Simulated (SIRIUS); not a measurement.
NiO2 under changes of volume

One of the cells (10.443 Å³/atom); the others are scaled copies at fixed shape and fractional positions:

```
CELL_PARAMETERS angstrom
2.79878 0.00000 0.00000
-1.39939 2.42382 0.00000
0.00000 0.00000 4.61827
ATOMIC_POSITIONS crystal
Ni 0.00000 0.00000 0.50000
O 0.33333 0.66667 0.29396
O 0.66667 0.33333 0.70604
```

The cell comes from a database or a generator and needn't be the stable form of this composition.

```yaml
Program: SIRIUS 7.12.0
Functional: PBEsol
Potentials_or_basis: all-electron FP-LAPW
Cutoff: 381 eV
Basis: apw+lo standard
k_mesh: 7 × 7 × 4
Occupations: fermi-dirac, width 0.05 eV
Spin: collinear spin, ferromagnetic start
Starting_moments: "[1.0, 0.0, 0.0] μB"
```

```tsv
volume (Å³/atom)	energy over the lowest point (meV/atom)	gap on the mesh (eV)
9.816	?	?
10.025	2.08	0.95
10.234	0.00	0.93
10.443	3.52	0.90
10.652	11.85	0.88
10.861	24.30	0.87
11.070	40.82	0.85
```

Question: What does the run at 9.816 Å³/atom give?

Answer: Energy over the lowest point 9.98 meV/atom; gap on the mesh 0.97 eV.

Worked out: A Birch-Murnaghan fit of order 3 (a polynomial in V^(-2/3)) to the other rows has its minimum at 10.20 Å³/atom with B0 = V·E''(V) = 208 GPa and B' = 4.8 at fixed shape and positions, which overstates the stiffness. It gives 10.22 meV/atom at 9.816 Å³/atom, against the run's 9.98. A straight line through the other rows of the gap, of slope -1.01 eV per unit of ln V, extrapolates to 0.97 eV, against the run's 0.97.

Energies are extrapolated to zero smearing.

Caveats: an odd mesh through Γ misses points on the zone boundary, where band edges often lie.

Time and hardware: 7 timed runs behind this (PBEsol equation of state; inputs of 3 atoms) took 3.3 to 4.7 min of wall time each (median 4.5 min), on 2 threads of Arm Neoverse V1. The hosts were shared with other jobs.
